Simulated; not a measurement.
**Field gradients of CuP2H4O4 from run to run**

Cell of run 1: a measured structure from the Crystallography Open Database (COD), ions relaxed with PBE at fixed cell.

```cif
data_CuP2H4O4
_symmetry_space_group_name_H-M 'P2_1/c'
_symmetry_Int_Tables_number 14
_cell_length_a 7.2079
_cell_length_b 5.3216
_cell_length_c 6.2121
_cell_angle_alpha 90.000
_cell_angle_beta 98.709
_cell_angle_gamma 90.000
loop_
_atom_site_label
_atom_site_type_symbol
_atom_site_symmetry_multiplicity
_atom_site_Wyckoff_symbol
_atom_site_fract_x
_atom_site_fract_y
_atom_site_fract_z
Cu Cu 2 a 0.0000 0.0000 0.0000
H3 H 4 e 0.4332 0.4768 0.3021
H7 H 4 e 0.2977 0.5745 0.9635
P P 4 e 0.2637 0.4512 0.1552
O15 O 4 e 0.2381 0.1680 0.1123
O19 O 4 e 0.1043 0.6006 0.2344
```

One atom of each set is listed.

All runs are DFT with the program (plane waves and PAW, scalar-relativistic unless spin–orbit coupling is named, Γ-centred meshes, Fermi–Dirac smearing where given) in this cell.

Run 1: PBE, atoms relaxed; 420 eV, 5×6×6 k-points, smearing 0.05 eV.
Run 2: r2SCAN, at the relaxed atoms; 500 eV, 5×6×6 k-points, smearing 0.05 eV.
Run 3: PBEsol, at the relaxed atoms; 420 eV, 5×6×6 k-points, smearing 0.05 eV.
Run 4: PBE, at the relaxed atoms; 550 eV, 5×6×6 k-points, smearing 0.05 eV.

Task: What does each run give, and what moves the gradients most?

Result: 

| run | Cu V_zz (η) | O15 V_zz (η) | O19 V_zz (η) |
| --- | --- | --- | --- |
| 1 | -10.00 (0.15) | 8.99 (0.68) | 8.28 (0.69) |
| 2 | -10.50 (0.16) | 9.18 (0.66) | 8.51 (0.64) |
| 3 | -9.76 (0.15) | 8.74 (0.70) | 8.03 (0.71) |
| 4 | -10.06 (0.15) | 9.00 (0.68) | 8.30 (0.69) |

V_zz in 10²¹ V/m²; 3 of the 6 sets of like atoms are followed. Against run 1, the gradient tensors on these sites move by at most 0.51 in run 2 (Cu), 0.29 in run 3 (O19), 0.05 in run 4 (Cu). Taken one at a time, the functional (between the two that differ most) moves the tensors on these sites by up to 0.77 (largest principal value of the change, on Cu), the cutoff by 0.05 (Cu).

Semilocal functionals can leave a metal where correlation in the d or f shell opens a gap in the real compound, and that would change the values at and beside Cu. In runs 1, 2, 3, 4 there is no gap above 0.1 eV, so the gradients can move by 10 % or more with the k-mesh. In runs 2, 3 the atoms aren't at the calculated equilibrium (largest force 0.59, 0.37 eV/Å). The entry's hydrogen positions were far off; the other atoms hardly move on relaxation.

Timing: 4 timed runs behind this (inputs of 22 atoms) needed 77 s to 7.4 min of wall time each, on 2 threads of Arm Neoverse V1. Launch command: `dft run input.yaml --threads 2 --pin off --max-ram 5120MiB --backend cpu --events-out ev --progress --plain --runs-dir out`. The hosts were shared with other jobs. The program was a development build.
